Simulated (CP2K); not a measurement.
**Sn2Pt under changes of volume**

One of the cells (22.102 Å³/atom); the others are scaled copies at fixed shape and fractional positions:

```
CELL_PARAMETERS angstrom
4.54316 0.00000 0.00000
2.27158 3.93449 0.00000
2.27158 1.31150 3.70948
ATOMIC_POSITIONS crystal
Pt 0.00000 0.00000 0.00000
Sn 0.75000 0.75000 0.75000
Sn 0.25000 0.25000 0.25000
```

* Program: CP2K 2026.2
* Functional: PBE
* Potentials or basis: POTENTIAL_UZH Pt GTH-PBE-q18, Sn GTH-PBE-q4; TZVP-MOLOPT-PBE-GTH basis
* Density cutoff: 6123 eV
* k mesh: 7 × 7 × 7
* Occupations: fermi-dirac, width 0.05 eV
* Spin: no spin polarisation

```csv
volume (Å³/atom),energy over the lowest point (meV/atom),pressure (GPa)
20.776,145.11,17.6
21.218,?,?
21.660,66.18,11.1
22.102,39.34,8.3
22.544,19.85,5.8
22.986,6.98,3.6
23.428,0.00,1.6
```

What does the run at 21.218 Å³/atom give?

Energy over the lowest point 101.15 meV/atom; pressure 14.2 GPa.

Worked out: A Birch-Murnaghan fit of order 3 (a polynomial in V^(-2/3)) to the other rows has its minimum at 23.79 Å³/atom, just outside them, with B0 = V·E''(V) = 96 GPa and B' = 4.5. It gives 101.12 meV/atom at 21.218 Å³/atom, against the run's 101.15, and -dE/dV = 14.2 GPa, against 14.2.

Energies are extrapolated to zero smearing.

Caveats: the basis of atomic orbitals isn't converged, which shifts pressures, moduli and gaps.

Time and hardware: 7 timed runs behind this (PBE single point; inputs of 3 atoms) took 38 to 44 s of wall time each (median 40 s), on one thread of Arm Neoverse V1. Launch command: `OMP_NUM_THREADS=1 cp2k.psmp -i sn2pt_eos.inp -o sn2pt_eos.out`. The hosts were shared with other jobs.
